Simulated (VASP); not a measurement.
Crystal: TaTi.

```xyz
2
Lattice="1.6329 -2.2975 0.0000 1.6329 2.2975 0.0000 0.0000 0.0000 4.6841" Properties=species:S:1:pos:R:3 pbc="T T T"
Ta    0.0000    0.0000    0.0000
Ti    1.6329    0.0000    2.3421
```

The cell comes from a database or a generator and needn't be the stable form of this composition.

```yaml
Program: VASP 6.6.1
Task: single point
Functional: PBEsol
Potentials_or_basis: VASP PAW PBE potentials, release 64 (Ta_pv, Ti_sv)
Cutoff: 520 eV
k_mesh: 10 × 10 × 6
Occupations: fermi-dirac, width 0.05 eV
Spin: no spin polarisation
```

On this cell: pressure -4.3 GPa; largest force under 0.003 eV/Å; band gap on the k mesh none (metal or under the smearing width).

The same run follows on a disturbed copy (atoms moved at random, drawn with an rms of 0.05 Å):

```
Ta Ti
1.0
     1.63288   -2.29749    0.00000
     1.63288    2.29749    0.00000
     0.00000    0.00000    4.68413
Ta Ti
1 1
Direct
  0.01384 0.99945 0.99965
  0.50500 0.50297 0.50084
```

Q: What does the disturbed cell give?

A: The energy (extrapolated to zero smearing) moves by +0.0 meV/atom; pressure -4.3 GPa; largest force 0.034 eV/Å; band gap on the k mesh none (metal or under the smearing width).

Forces on the atoms (eV/Å):
```
Ta  -0.032 -0.001  0.009
Ti   0.032  0.001 -0.009
```

Stress tensor (GPa, compression positive):
```
-4.48  0.01 -0.01
 0.01 -3.21  0.00
-0.01  0.00 -5.34
```

Caveats: the PAW data sets were made with another functional, which shifts forces and pressure a little.

Run times: of two timed runs behind this (PBEsol single point; inputs of 2 atoms), the shorter took 26 s of wall time and the longer 57 s, on one MPI rank of Intel Xeon 6975P-C (Granite Rapids). Launch command: `mpirun -np 1 vasp_std > vasp.out`. The hosts were shared, so the times are rough.
